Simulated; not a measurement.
**P2O3 — ¹⁷O nuclear quadrupole resonance**

Cell: an entry of the Crystallography Open Database (COD), ions relaxed with PBE at fixed cell.

```cif
data_P2O3
_symmetry_space_group_name_H-M 'P2_1/m'
_symmetry_Int_Tables_number 11
_cell_length_a 6.4300
_cell_length_b 7.8870
_cell_length_c 6.8120
_cell_angle_alpha 90.000
_cell_angle_beta 106.010
_cell_angle_gamma 90.000
loop_
_atom_site_label
_atom_site_type_symbol
_atom_site_symmetry_multiplicity
_atom_site_Wyckoff_symbol
_atom_site_fract_x
_atom_site_fract_y
_atom_site_fract_z
P1 P 2 e 0.7534 0.2500 0.4951
P3 P 2 e 0.3604 0.2500 0.6467
P5 P 4 f 0.7542 0.4383 0.8738
O9 O 2 e 0.8229 0.2500 0.9820
O11 O 4 f 0.4859 0.4122 0.7875
O15 O 4 f 0.8232 0.4125 0.6572
O19 O 2 e 0.4853 0.2500 0.4625
```

One atom of each set is listed.

Level of theory: DFT, PBE, plane waves and PAW, scalar-relativistic, 420 eV cutoff, Γ-centred 4×3×4 k-points, Fermi–Dirac smearing 0.01 eV.

¹⁷O: I = 5/2, Q = -25.58 mb (year-2017 value). Static lattice, zero field.

**Question.** At which frequencies do the ¹⁷O NQR lines lie?

**Answer.** For I = 5/2 and η = 0 the lines are 3|C_Q|/20 and twice that; η pulls their ratio below 2.

```csv
site,atoms,V_zz (10²¹ V/m²),C_Q (MHz),η,line frequencies (MHz)
O9,2,11.74,-7.26,0.49,"1.34, 2.09"
O11,4,11.54,-7.14,0.52,"1.35, 2.04"
O15,4,11.53,-7.13,0.51,"1.33, 2.05"
O19,2,11.60,-7.17,0.53,"1.36, 2.05"
```

At O9, O11, O15 and O19 V_zz runs parallel to the line that joins its two neighbours (within 1°) in each case.

Cost: the run behind this (20 atoms in its input) took 97 s of wall time on 4 threads of Arm Neoverse N1, with a peak memory of 1.1 GiB. Launch command: `dft run input.yaml --threads 4 --pin off --max-ram 8192MiB --backend cpu --events-out ev --progress --plain --runs-dir out`. The host was shared, and the program was a development build.
